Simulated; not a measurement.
**NaGdS₂: all-electron results**

```
Na Gd S
1.0
     2.00674    1.15859    6.63963
    -2.00674    1.15859    6.63963
     0.00000   -2.31718    6.63963
Na Gd S
1 1 2
Cartesian
  0.0000 0.0000 0.0000
  0.0000 0.0000 9.9594
  0.0000 0.0000 4.8746
  0.0000 0.0000 15.0443
```

Atom numbers follow the list: Na1, Gd2, S3, S4.

The conventional cell has a = 4.013 Å, b = 4.013 Å, c = 19.919 Å, α = 90.00°, β = 90.00°, γ = 120.00°. Na (atom 1) is surrounded by 6 S at 2.91 Å. Gd (atom 2) is surrounded by 6 S at 2.79 Å. Around S (atom 3) lie 3 Gd at 2.79 Å and 3 Na at 2.91 Å.

The structure is an experimental refinement, used without relaxation.

Where the f shell is localised, expect the real compound to differ from this run without U.

Other magnetic orders may lie lower; this is the state that the run reached.

Spin–orbit coupling is left out, though it moves levels of the heavy atoms by tenths of an eV or more.

All numbers are computed: DFT, PBE, all-electron LAPW, scalar-relativistic; DFT, PBE, PAW with the program's default frozen-core files, scalar-relativistic.

For LAPW: a Γ-centred 10×10×10 k mesh, Fermi–Dirac smearing of 0.03 eV, basis error target 1 meV/atom, spin-polarised from start moments Gd2 7 μB. PAW takes a cutoff of 420 eV at this cell. The runs share mesh, smearing and spin set-up. Values come from LAPW unless marked.

- Pressure at this cell: 0.18 GPa
- Band gap: 1.71 eV
- Stress xx, yy, zz (compression positive): 0.34, 0.34, -0.15 GPa
- Largest force: 0.0095 Ry/bohr on S3
- Moment of the cell: 7.00 μB
- Moments in the spheres: Na1 0.00, Gd2 6.97, S3 -0.01 μB
- Löwdin charges (with 0.09 e of the cell spilling out of the atomic basis, so their sizes and signs hang on that basis): Na1 0.68, Gd2 0.64, S3 -0.61 e
- Bader charges (from the PAW run): Na1 +0.85, Gd2 +1.83, S3 -1.34 e
- Volume per atom: 23.16 Å³

Time and hardware: of two timed runs behind this (inputs of 4 atoms), the shorter needed 68 s of wall time and the longer 3.2 min, on one thread (processor not recorded). The program was a development build.
